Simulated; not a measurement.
The system is CuO.

```xyz
8
Lattice="-2.3418 1.7113 0.0000 0.8500 0.0000 -5.0579 -2.3418 -5.1339 0.0000" Properties=species:S:1:pos:R:3 pbc="T T T"
Cu   -1.1500   -0.8247   -0.0030
Cu   -3.4919   -2.5360   -0.0030
Cu   -3.0669   -0.8247   -2.5320
Cu   -3.0669   -4.2473   -2.5320
O    -1.6834   -0.2483   -3.7964
O    -1.6834   -3.6709   -3.7964
O    -2.1084    0.3103   -1.2675
O    -2.2756   -3.3602   -1.2432
```

Program: an electronic-structure code. Alike in all runs: task band structure; potentials or basis built-in PAW; no spin polarisation; cell as given; k mesh 9 × 5 × 5; smearing fermi-dirac 0.05 eV.

**Question.** Order these runs on this cell by their pressure, lowest first.
A. level r2SCAN; cutoff (eV) 500
B. level LDA+U; U Cu d U = 4.5 eV; cutoff (eV) 420; hubbard projectors ortho-atomic (the default); double counting fll (the default)
C. level LDA; cutoff (eV) 420
D. level r2SCAN+U; U Cu d U = 4.5 eV; cutoff (eV) 500; hubbard projectors ortho-atomic (the default); double counting fll (the default)

**Answer.** C (-6.5 GPa), B (-4.3 GPa), A (1.9 GPa), D (3.9 GPa).

Caveats: the run has no spin polarisation; the PAW data sets come from PBE, with cores solved anew for the run's functional, which leaves a small shift of forces and pressure; U without spin polarisation on a metal has little footing (some runs).

Not every run made on this cell is shown here.

Wall time of the runs with 8 atoms in the input: LDA band structure, 32 s; LDA+U band structure, 48 s; r2SCAN+U band structure, 77 s; r2SCAN band structure, 91 s. They ran on 4 threads of Arm Neoverse V1 or Arm Neoverse V2. Each time covers all that its run computed. The hosts were shared, and the program was a development build.
